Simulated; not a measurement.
NMR crystallography of K3HS2O8: given against relaxed positions

Start: a measured structure from the Crystallography Open Database (COD), taken as it stands.

```xyz
28
Lattice="7.3504 -2.8405 0.0000 7.3504 2.8405 0.0000 -2.2080 0.0000 9.5250" Properties=species:S:1:pos:R:3 pbc="T T T"
K     6.7984   -1.4538    2.3813
K     5.6944    1.4538    7.1438
K     3.7262    1.5185    3.3151
K     9.8707    1.5185    1.4474
K     8.7667   -1.5185    6.2099
K     2.6222   -1.5185    8.0776
H     7.3504    0.0000    0.0000
H     6.2464    0.0000    4.7625
S     5.5601    1.2913    0.3641
S     8.0367    1.2913    4.3984
S     6.9327   -1.2913    9.1609
S     4.4561   -1.2913    5.1267
O     4.8832    0.1330    0.9360
O     8.7136    0.1330    3.8265
O     7.6097   -0.1330    8.5890
O     3.7792   -0.1330    5.6985
O    12.5454   -0.3101    1.0290
O     1.0514   -0.3101    3.7335
O    -0.0526    0.3101    8.4960
O    11.4415    0.3101    5.7915
O     3.1552    1.3632    8.4441
O     8.2336    1.3632    5.8434
O     9.3376   -1.3632    1.0809
O     4.2592   -1.3632    3.6816
O     7.0641    1.0773    0.5868
O     6.5327    1.0773    4.1757
O     5.4287   -1.0773    8.9382
O     5.9601   -1.0773    5.3494
```

Atom numbers follow the list; atoms alike are taken as one site, whose name carries the number of the first.

Method: Kohn–Sham DFT, PBE, plane waves and PAW, scalar-relativistic, 420 eV cutoff, Γ-centred 4×4×2 k-points, Fermi–Dirac smearing 0.02 eV.

The largest force at the start is 1.5 eV/Å. Relaxing the ions at fixed cell moves them by 0.045 Å at most (atom 28, O) and 0.033 Å rms. End positions:

```
CELL_PARAMETERS angstrom
7.35040 -2.84050 0.00000
7.35040 2.84050 0.00000
-2.20796 0.00000 9.52504
ATOMIC_POSITIONS crystal
K 0.75194 0.24806 0.25000
K 0.24806 0.75194 0.75000
K 0.03776 0.57857 0.34804
K 0.42143 0.96224 0.15196
K 0.96224 0.42143 0.65196
K 0.57857 0.03776 0.84804
H 0.50000 0.50000 0.00000
H 0.50000 0.50000 0.50000
S 0.15853 0.60842 0.03711
S 0.39158 0.84147 0.46289
S 0.84147 0.39158 0.96289
S 0.60842 0.15853 0.53711
O 0.32680 0.36322 0.09746
O 0.63678 0.67320 0.40254
O 0.67320 0.63678 0.90254
O 0.36322 0.32680 0.59746
O 0.92453 0.81686 0.10950
O 0.18314 0.07547 0.39050
O 0.07547 0.18314 0.89050
O 0.81686 0.92453 0.60950
O 0.10637 0.58682 0.88296
O 0.41318 0.89363 0.61704
O 0.89363 0.41318 0.11704
O 0.58682 0.10637 0.38296
O 0.30803 0.67355 0.06026
O 0.32645 0.69197 0.43974
O 0.69197 0.32645 0.93974
O 0.67355 0.30803 0.56026
```

```csv
site,atom,moved (Å),first shell before,first shell after,V_zz before (10²¹ V/m²),η before
K1,1,0.022,10 O at 2.70–3.11 Å,10 O at 2.69–3.09 Å,-1.90,0.27
K3,3,0.040,10 O at 2.82–3.27 Å; also 2 K at 3.61 Å,10 O at 2.81–3.31 Å; also 2 K at 3.63 Å,0.74,0.29
H,7,0.000,"2 O at 1.26 Å, angle 180°","2 O at 1.22 Å, angle 180°",0.22,0.32
S,9,0.018,4 O at 1.45–1.54 Å,4 O at 1.48–1.56 Å,3.29,0.11
O13,13,0.040,1 S at 1.46 Å,1 S at 1.48 Å,12.18,0.06
O17,17,0.019,1 S at 1.45 Å,1 S at 1.48 Å,12.16,0.05
O21,21,0.035,1 S at 1.46 Å,1 S at 1.48 Å,12.21,0.05
O25,25,0.045,"1 H at 1.26 Å, 1 S at 1.54 Å, angle 106°","1 H at 1.22 Å, 1 S at 1.56 Å, angle 106°",12.68,0.69
```

Task: What are V_zz and η after the relaxation?

Result: 

```
site  atom  V_zz after  η after  change of V_zz
  K1     1       -1.87     0.27           +0.03
  K3     3        0.76     0.29           +0.02
   H     7       -0.36     0.98               –
   S     9        3.15     0.15           -0.14
 O13    13       13.16     0.05           +0.98
 O17    17       13.09     0.03           +0.93
 O21    21       13.19     0.04           +0.98
 O25    25       13.51     0.58           +0.83
```

The largest change of V_zz along a kept axis is on O21, from 12.21 to 13.19. In per cent, |V_zz| changes by -2 to +3 on K, -4 on S, +7 to +8 on O (all sites that start above 0.5). On H the largest principal value lies along another axis in the second run, so the two V_zz can't be compared directly.

Time and hardware: of two timed runs behind this (inputs of 28 atoms), the shorter took 62 s of wall time and the longer 3.5 min, on one thread of Arm Neoverse V2. Launch command: `dft run input.yaml --threads 1 --pin off --max-ram 3072MiB --backend cpu --events-out ev --progress --plain --runs-dir out`. The hosts were shared with other jobs. The program was a development build.
